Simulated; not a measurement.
# What DFT gives for ZrBrN

```
Zr N Br
1.0
     4.10365    0.00000    0.00000
     0.00000    3.57025    0.00000
     0.00000    0.00000    8.67489
Zr N Br
2 2 2
Direct
  0.00000 0.50000 0.09500
  0.50000 0.00000 0.90500
  0.00000 0.00000 0.96500
  0.50000 0.50000 0.03500
  0.00000 0.00000 0.35000
  0.50000 0.50000 0.65000
```

The numbers come from plane-wave PAW DFT: PBE, spin-orbit coupling, 420 eV, 6×7×3 Γ-centred k points, fermi-dirac occupations (width 0.0252 eV). Nothing was relaxed.

The state carries no moments; the state need not be the lowest.

**Question.** What is the band gap?

**Answer.** The gap is 1.56 eV, direct at the points sampled. A semilocal functional usually gives too small a gap.

**Question.** Where is the largest force?

**Answer.** The largest is on Zr2 (and as large on other atoms): 2.08 eV/Å, components (0.00, 0.00, -2.08). It makes 122° with the line to a nearest neighbour, N4 at 2.11 Å.

**Question.** Give the Bader charges.

**Answer.** Bader charges in e: Zr +2.25, Br -0.62, N -1.64. In the mean Zr gives up most and N takes most.

**Question.** Which orbitals make up the band edges?

**Answer.** Within 0.7 eV of the edges, the states project mainly on Br p (67 %) and N p (26 %) below the gap and on Zr d (86 %) above it.

Origin: a database entry at a rescaled volume. Caveats: forces this large suggest misplaced atoms in the database entry; atoms or cell far from equilibrium.

Timing: the run behind this (6 atoms in its input) took 84 s of wall time on 2 threads (processor not recorded). The program was a development build.
